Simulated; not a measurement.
Property card for MnRh

Theory: DFT r2SCAN, scalar-relativistic, plane waves, PAW.

Settings: cutoff 500 eV, Γ-centred mesh 16×16×12 on the computed 2-atom cell, Gaussian smearing of 0.10 eV; collinear spin from starting moments 4.07 0.51 μB.

The structure is relaxed at this level of theory with its symmetry kept. Whether it is the stable form of this composition wasn't checked.

Symmetry: Pm-3m, No. 221, cubic system. Conventional cell: a = 3.023 Å, b = 3.023 Å, c = 3.023 Å, α = 90.00°, β = 90.00°, γ = 90.00°. Around Mn (site symmetry m-3m) lie 8 Rh at 2.62 Å. Rh (site symmetry m-3m) has 8 Mn at 2.62 Å as nearest neighbours.

| Property | Result |
| --- | --- |
| Volume per atom | 93.2 bohr³ |
| Formation energy from the elements' standard states (uncorrected) | -0.475 eV/atom |
| Generalised Kohn–Sham band gap | none (metal) |
| Density of states at the Fermi level | 1.58 states/eV per cell |
| Löwdin character within 0.5 eV of the Fermi level | Rh 4d 55 %, Mn 3d 31 %, unprojected 6 % |
| Bulk modulus | 182 GPa |
| Its pressure derivative | 6.3 |
| Bader charges (e) | Mn (1 in the cell) 0.81, Rh (1 in the cell) -0.81 |
| Total moment | 4.16 μB per cell |
| Site moments (μB; atoms counted from 1 over the whole cell) | Mn (atom 1) 3.70, Rh (atom 2) 0.46 |

The state reached may not be the lowest one.

Only this magnetic start was tried.

Cost: 6 runs of about 23 core-minutes in all, on Arm Neoverse V1 (shared hosts).